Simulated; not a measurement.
**Density of states of InBi**

```yaml
crystal:
  lattice:
    - [4.97200, 0.00000, 0.00000]
    - [0.00000, 4.97200, 0.00000]
    - [0.00000, 0.00000, 4.83000]
  atoms:
    - { symbol: In, position: [0.00000, 0.00000, 0.00000] }
    - { symbol: In, position: [0.50000, 0.50000, 0.00000] }
    - { symbol: Bi, position: [0.00000, 0.50000, 0.38550] }
    - { symbol: Bi, position: [0.50000, 0.00000, 0.61450] }
```

Conventional cell: a = 4.972 Å, b = 4.972 Å, c = 4.830 Å, α = 90.00°, β = 90.00°, γ = 90.00°. In (atom 1) has 4 Bi at 3.11 Å and 4 In at 3.52 Å as nearest neighbours. Bi (atom 3) is surrounded by 4 In at 3.11 Å.

The cell is COD entry 1527698, as deposited and not checked against the literature; nothing was relaxed. It differs from other determinations.

Spin–orbit coupling is left out, though it moves levels of the heavy atoms by tenths of an eV or more.

Level of theory: DFT, PBE, all-electron LAPW, scalar-relativistic.

Sampling and basis: a Γ-centred 8×8×9 k mesh, Fermi–Dirac smearing of 0.05 eV, basis error target 1 meV/atom, no spin polarisation.

States per eV and cell, averaged over 0.4 eV, from -5.8 to 4.0 eV, with energies (bin centres) from the Fermi level; empty bins are left out. 

```tsv
E (eV)	total
-5.7	2.23
-5.3	2.61
-4.9	1.98
-4.5	1.13
-4.1	0.49
-3.7	0.75
-3.3	1.04
-2.9	1.75
-2.5	2.35
-2.1	2.24
-1.7	2.92
-1.3	2.76
-0.9	2.72
-0.5	2.82
-0.1	1.24
0.3	1.15
0.7	1.42
1.1	1.82
1.5	2.12
1.9	2.46
2.3	2.24
2.7	2.98
3.1	3.06
3.5	3.25
3.9	2.88
```

Run time: the run behind this (4 atoms in its input) needed 4 min of wall time on one thread of Arm Neoverse V1. The command was `dft run input.yaml --threads 1 --pin off --max-ram 3072MiB --backend cpu --events-out ev --progress --plain --runs-dir out`. The host was shared, so the time is rough. The program was a development build.
